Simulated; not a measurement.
Wanted: the native input for a run.

```
Task                : relaxation of cell and atoms
Functional          : PBE
Potentials or basis : all-electron LAPW, scalar-relativistic
Basis error allowed : 0.001 eV/atom
k mesh              : 10 × 10 × 10
Occupations         : fermi-dirac, width 0.05 eV
Spin                : no spin polarisation
```

SiC (Moissanite 3C):

```xyz
2
Lattice="0.0000 2.1790 2.1790 2.1790 0.0000 2.1790 2.1790 2.1790 0.0000" Properties=species:S:1:pos:R:3 pbc="T T T"
Si    0.0000    0.0000    0.0000
C     3.2685    3.2685    3.2685
```

These files were run (other wordings do the same):

input.yaml

```yaml
crystal:
  lattice:
    - [0.0, 2.179, 2.179]
    - [2.179, 0.0, 2.179]
    - [2.179, 2.179, 0.0]
  atoms:
    - { symbol: Si, position: [0.0, 0.0, 0.0] }
    - { symbol: C, position: [0.75, 0.75, 0.75] }
kpoints:
  mp_grid: { grid: [10, 10, 10] }
scf:
  occupations: { method: fermi_dirac, width: 0.05 }
hamiltonian:
  xc: pbe
  pseudopotentials: { kind: all_electron, lapw: { basis_error: 0.001 } }
output:
  forces: true
  stress: true
relax:
  f_tol: 0.005
  max_steps: 60
  cell: {}
```

Potentials or basis: all-electron LAPW, scalar-relativistic.

Run with:

```bash
$ dft run input.yaml --threads 1 --pin off --max-ram 3072MiB --backend cpu --events-out ev --progress --plain --runs-dir out
```

Results of the run:

- Relaxed volume: 10.50 Å³/atom
- Relaxed cell: a = 3.097 Å, b = 3.097 Å, c = 3.097 Å, α = 60.00°, β = 60.00°, γ = 60.00°
- Space group after relaxing (to 0.05 Å): F-43m (No. 216)
- Energy gained by relaxing: 1.6 meV/atom
- Ionic steps: 4
- Pressure after relaxing: 0.0 GPa
- Band gap on the k mesh: 1.37 eV

Run time: 27 s on 1 thread of Intel(R) Xeon(R) Processor @ 2.50GHz (Skylake/Cascade Lake), with other jobs on the host, peak memory 0.29 GiB.
